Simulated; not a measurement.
NiS: the effect of Hubbard term

The system is NiS.

```
Ni S
1.0
     3.42500    0.00000    0.00000
    -1.71250    2.96614    0.00000
     0.00000    0.00000    5.34000
Ni S
2 2
Direct
  0.00000 0.00000 0.50000
  0.00000 0.00000 0.00000
  0.66667 0.33333 0.75000
  0.33333 0.66667 0.25000
```

Alike in all runs:

| Property | Result |
| --- | --- |
| Program | unnamed code |
| Task | band structure |
| Functional | PBEsol |
| Potentials or basis | built-in PAW |
| Cutoff | 420 eV (not typed: the program's choice for these potentials) |
| k mesh | 9 × 9 × 5 |
| Occupations | fermi-dirac, width 0.05 eV |
| Spin | collinear spin, ferromagnetic start |
| Starting moments | [1.0, 1.0, 0.0, 0.0] μB |
| Path | [["G", "M", "K", "G", "A", "L", "H", "A"], ["L", "M"], ["K", "H"]] |
| Points for each segment of the path | 14 |
| Hubbard projectors | ortho-atomic (the default) |
| Double counting | fll (the default) |

| Hubbard term | pressure (GPa) |
| --- | --- |
| none | -8.5 |
| Ni d U = 1 eV | -6.0 |
| Ni d U = 2 eV | ? |
| Ni d U = 3 eV | -0.8 |

**Question.** What does the run with Hubbard term Ni d U = 2 eV give?

**Answer.** Pressure -3.1 GPa.

Worked out: A straight line through the other rows of the pressure, of slope 2.57 GPa per eV, gives -3.4 GPa, against the run's -3.1.

Caveats: the PAW data sets come from PBE, with cores solved anew for the run's functional, which leaves a small shift of forces and pressure; the starting moments weren't kept; the magnetic or orbital state may not be the lowest (some runs).

Wall-clock times with 4 atoms in the input: PBEsol band structure, 16 s; PBEsol+U band structure (3 runs), 57 s to 1.7 min each. They ran on 2 threads of Arm Neoverse V1. Launch command: `dft run input.yaml --threads 2 --pin off --max-ram 5632MiB --backend cpu --events-out ev --progress --plain --runs-dir out`. The times give a sense of scale, and aren't a controlled comparison. The hosts were shared, so the times are rough. The program was a development build.
